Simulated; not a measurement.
SiGe: what symmetry allows forces and stress to be

```
Si Ge
1.0
     0.00000    2.77146    2.77146
     2.77146    0.00000    2.77146
     2.77146    2.77146    0.00000
Si Ge
1 1
Direct
  0.04059 0.04059 0.95941
  0.75000 0.75000 0.75000
```

Method: DFT PBE, scalar-relativistic, plane waves, PAW.

Settings: cutoff 420 eV, Γ-centred mesh 12×12×12 on the computed 2-atom cell, Gaussian smearing of 0.05 eV; no spin polarisation.

This distorted cell has space group Imm2, with 4 operations.

Without a calculation: in which directions can each atom feel a force?

A force must be left unchanged by every operation that keeps its atom in place, so it lies in the space that those operations leave fixed. Atoms that the group maps onto each other feel forces of one size.
| atom | site symmetry | operations at the site | equivalent to atom | allowed force (Cartesian) |
| --- | --- | --- | --- | --- |
| Si1 | mm2 | 4 | 1 | along (0.00, 0.00, 1.00) |
| Ge2 | mm2 | 4 | 2 | along (0.00, 0.00, 1.00) |

That leaves 2 independent force components of 6, tied by 1 condition that the forces sum to zero, so 1 remains. A relaxation in this cell that keeps the symmetry moves the atoms in these directions alone.

And the stress tensor?

It must be invariant under the point group, which leaves 3 independent components: yz, xz vanish; xx = yy.

Do the computed values obey this?

Yes. Forces (eV/Å):
```
Si1  0.000  0.000 -2.614
Ge2  0.000  0.000  2.614
```

Stress (GPa, compression positive, xx yy zz yz xz xy): 4.91 4.91 1.90 0.00 0.00 -8.34. The program imposes the same operations on density, forces and stress, so this confirms the analysis and is no independent test of the calculation.

Time and hardware: the PBE single point behind this (2 atoms in its input) took 29 s of wall time on one thread (processor not recorded). Launch command: `dft run input.yaml --threads 1 --pin off --max-ram 1331MiB --backend cpu --events-out ev --progress --plain --runs-dir out`. The program was a development build.
